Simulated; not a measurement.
## Step by step: AgBr, relaxation of cell and atoms

The calculation used an electronic-structure code, DFT, PBE, all-electron LAPW, scalar-relativistic.

Command: `dft run input.yaml --threads 1 --pin off --max-ram 2048MiB --backend cpu --events-out ev --progress --plain --runs-dir out` The run took 18 s on 1 thread of Arm Neoverse V1 (shared host).

```yaml
crystal:
  lattice:
    - [0.0, 2.87015, 2.87015]
    - [2.87015, 0.0, 2.87015]
    - [2.87015, 2.87015, 0.0]
  atoms:
    - { symbol: Ag, position: [0.0, 0.0, 0.0] }
    - { symbol: Br, position: [0.5, 0.5, 0.5] }
kpoints:
  mp_grid: { grid: [8, 8, 8] }
scf:
  occupations: { method: fermi_dirac, width: 0.02 }
hamiltonian:
  xc: pbe
  pseudopotentials: { kind: all_electron, lapw: { basis_error: 0.001 } }
output:
  forces: true
  stress: true
relax:
  f_tol: 0.005
  max_steps: 80
  cell: {}
```

The geometry is COD entry 1509151, unchecked; take it as a test cell. It differs from other determinations.

Each frame lists the cell vectors (Å), then Cartesian positions (Å); symmetry keeps all forces zero. Free energies count from the first step, -215582.0694 eV.

The walk took 4 evaluations in all; steps that aren't listed are left out.

Step 1: E = 0.0 meV, P = 2.32 GPa

```
cell 0.0000 2.8702 2.8702 2.8702 0.0000 2.8702 2.8702 2.8702 0.0000
Ag    0.0000    0.0000    0.0000
Br    2.8702    2.8702    2.8702
```

Step 2: E = -16.9 meV, P = -0.34 GPa

```
cell 0.0000 2.9292 2.9292 2.9292 0.0000 2.9292 2.9292 2.9292 0.0000
Ag    0.0000    0.0000    0.0000
Br    2.9292    2.9292    2.9292
```

(1) How does the relaxation end?

## Answers

(1) It converges, with a = 5.843 Å, b = 5.843 Å, c = 5.843 Å, α = 90.00°, β = 90.00°, γ = 90.00° (conventional cell, space group Fm-3m). The last solve (on a basis chosen afresh for the final cell, so its energy is not quite comparable) gives E = -17.4 meV, P = -0.04 GPa:
```
cell 0.0000 2.9214 2.9214 2.9214 0.0000 2.9214 2.9214 2.9214 0.0000
Ag    0.0000    0.0000    0.0000
Br    2.9214    2.9214    2.9214
```
